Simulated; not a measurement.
The cell is a 10-atom cell of BaPbO3 (I4/mcm) from a materials database; cell and atoms were relaxed with r2SCAN. It is tetragonal, I4/mcm (No. 140); conventional cell a = 6.016 Å, c = 8.708 Å, 15.76 Å³ an atom. Ba has 8 O at 2.77–3.01 Å; Pb has 6 O at 2.17–2.18 Å; O has 2 Pb at 2.17 Å and 2 Ba at 2.77 Å; O has 2 Pb at 2.18 Å and 4 Ba at 3.01 Å.

```cif
data_structure
_symmetry_space_group_name_H-M 'I4/mcm'
_symmetry_Int_Tables_number 140
_cell_length_a 6.0164
_cell_length_b 6.0164
_cell_length_c 8.7079
_cell_angle_alpha 90.000
_cell_angle_beta 90.000
_cell_angle_gamma 90.000
_cell_volume 315.20
loop_
_atom_site_label
_atom_site_type_symbol
_atom_site_symmetry_multiplicity
_atom_site_Wyckoff_symbol
_atom_site_fract_x
_atom_site_fract_y
_atom_site_fract_z
_atom_site_occupancy
Ba1 Ba 4 b 0.50000 0.00000 0.25000 1
Pb1 Pb 4 c 0.00000 0.00000 0.00000 1
O1 O 8 h 0.20205 0.70205 0.00000 1
O2 O 4 a 0.50000 0.50000 0.25000 1
```

3 runs of a PAW code on this cell differ in the functional (and in the settings that go with it). Levels are in eV from each run's valence top; v1 is the last filled band, c1 the first empty one.

Run A, mean stress +4.2 GPa (compression positive):

| point | v4 | v3 | v2 | v1 | c1 | c2 |
| --- | --- | --- | --- | --- | --- | --- |
| Γ | -0.16 | -0.13 | -0.13 | 0.00 | 0.07 | 4.88 |
| X | -0.76 | -0.64 | -0.09 | -0.05 | 2.94 | 4.82 |
| P | -0.57 | -0.57 | -0.37 | -0.37 | 3.52 | 3.52 |
| N | -0.45 | -0.45 | -0.32 | -0.32 | 2.64 | 2.64 |

Run B, mean stress -1.9 GPa (compression positive):

| point | v4 | v3 | v2 | v1 | c1 | c2 |
| --- | --- | --- | --- | --- | --- | --- |
| Γ | -0.57 | -0.57 | -0.15 | 0.00 | 0.34 | 6.04 |
| X | -1.23 | -1.05 | -0.52 | -0.05 | 4.07 | 6.30 |
| P | -0.81 | -0.81 | -0.80 | -0.80 | 4.77 | 4.77 |
| N | -0.78 | -0.78 | -0.66 | -0.66 | 3.77 | 3.77 |

Run C, mean stress 0.0 GPa (compression positive):

| point | v4 | v3 | v2 | v1 | c1 | c2 |
| --- | --- | --- | --- | --- | --- | --- |
| Γ | -0.24 | -0.24 | -0.15 | 0.00 | 0.13 | 5.28 |
| X | -0.88 | -0.75 | -0.20 | -0.05 | 3.27 | 5.27 |
| P | -0.64 | -0.64 | -0.49 | -0.49 | 3.90 | 3.90 |
| N | -0.55 | -0.55 | -0.42 | -0.42 | 3.00 | 3.00 |

Problem. Match the runs to PBE, r2SCAN, HSE06.

Solution. A is PBE, B is HSE06, C is r2SCAN. In order of the gap: PBE 0.07, r2SCAN 0.13, HSE06 0.34 eV. The stress vanishes for r2SCAN, which relaxed the cell.

The values are computed, spin-unpolarised, and not measurements.

Spin-orbit coupling is left out; in compounds of Pb, Bi, Tl or Hg it can lower a gap by up to about 1 eV, split its edges or invert the bands.

The program warns that its thresholds are loose for a hybrid's stress.

Gaps or overlaps of about a tenth of an eV are at the limit of these meshes: between the points read a gap can be smaller or closed.

The meshes of the hybrids are coarse, so their gaps aren't converged to the digits shown.

Wall-clock times with 10 atoms in the input: PBE band structure, 10 s; r2SCAN single point, 13 s; PBE relaxation, 30 s; r2SCAN relaxation, 57 s; HSE06 single point, 3.1 min. They ran on 4 threads of Arm Neoverse V1. Launch command: `dft run input.yaml --threads 4 --pin off --max-ram 6451MiB --backend cpu --events-out ev --progress --plain --runs-dir out`. The times give a sense of scale, and aren't a controlled comparison. The hosts were shared with other jobs. The program was a development build.
